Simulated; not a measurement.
Input and command of a calculation (plane waves; scalar-relativistic PAW potentials unless the input names others):

```yaml
crystal:
  lattice:
    - [2.02398, -2.02398, 0.0]
    - [2.02398, 0.0, -2.02398]
    - [8.77058, 8.09592, 7.42126]
  atoms:
    - { symbol: Al, position: [0.6666666667, 0.6388944444, 0.0833166667] }
    - { symbol: Al, position: [0.0, -0.30555, 0.91665] }
    - { symbol: Al, position: [0.3333333333, 0.2500055556, 0.2499833333] }
    - { symbol: Al, position: [0.6666666667, 0.4722277778, 0.5833166667] }
    - { symbol: Al, position: [0.0, -0.1388833333, 0.41665] }
    - { symbol: Al, position: [0.3333333333, 0.0833388889, 0.7499833333] }
basis:
  ecutwfc: 420
kpoints:
  mp_grid: { grid: [19, 19, 4] }
hamiltonian:
  xc: lda
  pseudopotentials: { kind: nc }
scf:
  occupations: { method: gaussian, width: 0.15 }
  max_iter: 80
output:
  forces: true
  eigenvalues: true
  stress: true
magnetization:
  spin_polarized: true
  spin_orbit: true
```

```bash
dft run input.yaml --threads 2 --pin off --max-ram 5120MiB --backend cpu --events-out ev --progress --plain --runs-dir out
```

Question: What is wrong with this input?

Answer: The program refuses it, because of spin-orbit coupling on scalar files and without noncollinear: true (magnetization: not typed → {"spin_polarized": true, "spin_orbit": true}; hamiltonian.pseudopotentials: not typed → {"kind": "nc"}). Without those keys it is accepted.

Abridged log:
```
Error: 2 input errors — fix all and re-run
  1. inconsistent input (magnetization.spin_orbit, magnetization.noncollinear): true requires noncollinear: true — spin–orbit coupling acts on 2-spinor wavefunctions; set both flags
  2. inconsistent input (magnetization.spin_orbit, hamiltonian.pseudopotentials.kind): true requires a fully-relativistic hamiltonian.pseudopotentials.kind (nc_fr or paw_fr), or kind: all_electron without datasets and paw, which then solves Dirac's equation on LAPW. paw_fr resolves this project's PAW files (source: dft) by j as it reads them
```